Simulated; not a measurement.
## Conduction electrons in LaSe (Fm-3m)

```xyz
2
Lattice="0.0000 3.0104 3.0104 3.0104 0.0000 3.0104 3.0104 3.0104 0.0000" Properties=species:S:1:pos:R:3 pbc="T T T"
La    0.0000    0.0000    0.0000
Se    3.0104    3.0104    3.0104
```

Unless marked otherwise, the numbers come from PBEsol, all-electron LAPW, scalar-relativistic. k mesh 10×10×10, fine mesh 16×16×16, Fermi-Dirac smearing of 0.080 eV, basis error target 1 meV/atom. The cell was relaxed by PAW under this functional.

Levels and slopes are solved on a 16×16×16 mesh, and each state is taken as quadratic over its cell.

(1) What is the density of states at the Fermi level, and which bare Sommerfeld coefficient follows?

(2) What Drude plasma energy and σ/τ do the band velocities give?

(3) Which bands cross the Fermi level, and what do they carry?

(4) Map the plane k₃ = 0 of the mesh: how many bands lie under the Fermi level at each point, counted from the least on the plane?

(5) Tabulate the nesting function ξ(q) = Σ δ(ε_k) δ(ε_k+q) on the lines that the mesh holds, over its zone mean.

(6) On PAW files the program sums the optical response inside the mesh cells, interband lines and its own Drude term. Where does ε₁ rise through zero (a sharp plasmon if ε₂ is small there), and how much light is reflected?

(7) What does PAW give for the same cell?

Results:

(1) N(E_F) = 0.676 states/eV/atom (both spins), so γ = (π²/3) k_B² N(E_F) = 1.59 mJ/(mol-atom K²) without electron-phonon or spin-fluctuation enhancement.

(2) (ħω_p,α)² = (e²/ε₀VN_k) Σ_nkσ (∂E/∂k_α)² δ(E − E_F) gives ħω_p = (5.55, 5.55, 5.55) eV along x, y, z, and σ/τ = ε₀ω_p² = 6.29×10²⁰ Ω⁻¹m⁻¹s⁻¹ along x. Weighted by the density of states, the mean Fermi speed is 0.616×10⁶ m/s; the surface has an area of 12.5 Å⁻² for each spin direction.

(3) 

```csv
band,filled part,N (states/eV/cell),speed (10⁶ m/s),5th to 95th percentile,area (Å⁻²),filling
1,0.50,1.35,0.616,0.09 to 0.96,12.5,partly filled
```

(4) k₁ runs to the right and k₂ upwards, each from −½ to ½ with 0 in the middle (the axes needn't be at right angles):
```
1111000000011111
1110000000111111
1100000000111111
1000000001111111
0000000001111111
0000000001111110
0000000001111000
0000000000000000
0000111100000000
0011111100000000
0111111100000000
1111111100000000
1111111000000001
1111111000000011
1111110000000111
1111100000001111
```

(5) The deltas are Gaussians of 0.1 to 0.2 eV, set by mesh and band speed, and are averaged over mesh cells, which smears them further. ξ grows towards q = 0 in any metal, and zigzags from point to point can be the mesh's; no second mesh was run.

- Fine mesh: 16, 16, 16

| line | part | nesting |
| --- | --- | --- |
| Gamma-X | 0.25 | 1.493 |
| Gamma-X | 0.5 | 1.07 |
| Gamma-X | 0.75 | 0.9041 |
| Gamma-X | 1 | 0.9295 |
| K-Gamma | 0 | 0.959 |
| K-Gamma | 0.167 | 0.9999 |
| K-Gamma | 0.333 | 1.153 |
| K-Gamma | 0.5 | 1.247 |
| K-Gamma | 0.667 | 1.377 |
| K-Gamma | 0.833 | 1.715 |
| Gamma-L | 0.25 | 1.442 |
| Gamma-L | 0.5 | 1.116 |
| Gamma-L | 0.75 | 0.9795 |
| Gamma-L | 1 | 1.063 |
| L-W | 0 | 1.063 |
| L-W | 0.25 | 1.021 |
| L-W | 0.5 | 0.9118 |
| L-W | 0.75 | 1.007 |
| L-W | 1 | 0.994 |
| W-X | 0 | 0.994 |
| W-X | 0.25 | 0.982 |
| W-X | 0.5 | 0.9193 |
| W-X | 0.75 | 0.9374 |
| W-X | 1 | 0.9295 |

(6) 

* Fine mesh: 16, 16, 16
* Window top: 25 eV
* Line width: 0.25 eV
* Drude damping: 0.03 eV
* ε₁ rises through zero at x: 1.97, 11.1, 12.92, 13.97, 24.59 eV
* ε₂ there x: 3.28, 0.88, 1.07, 0.89, 0.37
* Plasma energy (x, y, z): 5.397, 5.397, 5.397 eV
* Reflectivity at 1 eV, x-polarised: 0.9304
* Reflectivity at 2 eV, x-polarised: 0.2386
* Reflectivity at 3 eV, x-polarised: 0.1274

The plasma energy here is the program's own sum at the run's smearing; it differs from the value above by up to 3 %, through mesh and smearing.

(7) N(E_F) = 0.677 states/eV/atom and ħω_p,x = 5.55 eV.

Caveats: these sums move with the mesh, by several per cent and more for small sheets; frozen-core PAW files fitted under PBE, their cores solved anew for the functional of the run.

Cost: of two timed runs behind this (PBEsol band structure; inputs of 2 atoms), the shorter took 1.8 min of wall time and the longer 1.9 min, on one thread of Intel Xeon Platinum 8488C (Sapphire Rapids). Launch command: `dft run input.yaml --threads 1 --pin off --max-ram 3072MiB --backend cpu --events-out ev --progress --plain --runs-dir out`. The hosts were shared with other jobs. The program was a development build.
